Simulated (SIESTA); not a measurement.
Crystal: PbO (Litharge).

```
Pb O
1.0
     3.99000    0.00000    0.00000
     0.00000    3.99000    0.00000
     0.00000    0.00000    5.01000
Pb O
2 2
Direct
  0.50000 0.00000 0.76000
  0.00000 0.50000 0.24000
  0.50000 0.50000 0.00000
  0.00000 0.00000 0.00000
```

Base run:

- Program: SIESTA 5.4.2
- Functional: PBE
- Potentials or basis: PseudoDojo 0.4 standard (PBE files)
- Basis: DZP (energy shift 0.002 Ry)
- Grid cutoff: 800 Ry
- Energy shift: 0.002 Ry
- k mesh: 7 × 7 × 6
- Occupations: fermi-dirac, width 0.05 eV
- Spin: no spin polarisation

Its results: band gap on the k mesh 1.40 eV, indirect (least direct gap 2.28 eV); pressure 5.6 GPa; largest force 0.455 eV/Å.

Q: After a change of settings the same cell gave: band gap on the k mesh 1.41 eV, indirect (least direct gap 2.25 eV); pressure 2.6 GPa; largest force 0.351 eV/Å. Which change was it?
A. basis from DZP (energy shift 0.002 Ry) to DZP (energy shift 0.003 Ry; two zetas on semicore shells); energy shift from 0.002 Ry to 0.003 Ry
B. basis from DZP (energy shift 0.002 Ry) to TZP (energy shift 0.002 Ry)
C. functional from PBE to vdW-DF-cx

A: C.

Caveats: semicore shells carry a single zeta, which can move pressures by several GPa and volumes by a few percent; spin-orbit coupling is left out, which as a rule narrows the gap of such compounds by several tenths of an eV; the basis of atomic orbitals isn't converged, which shifts pressures, moduli and gaps; an odd mesh through Γ misses points on the zone boundary, where band edges often lie (some runs); the potentials were made for another functional, which shifts forces and pressure (some runs); the mesh misses the band edges, which the band path finds closer together (some runs).

Not every run made on this cell is shown here.

Wall times with 4 atoms in the input: PBE band structure (2 runs), 82 to 92 s each; PBE single point, 2.1 min; vdW-DF-cx band structure, 2.6 min. They ran on one thread of various AMD EPYC, Arm Neoverse and Intel Xeon processors. Launch command of the longest: `siesta PbO.fdf > PbO.out 2>&1`. The times give a sense of scale, and aren't a controlled comparison. The hosts were shared with other jobs, which can slow a run.
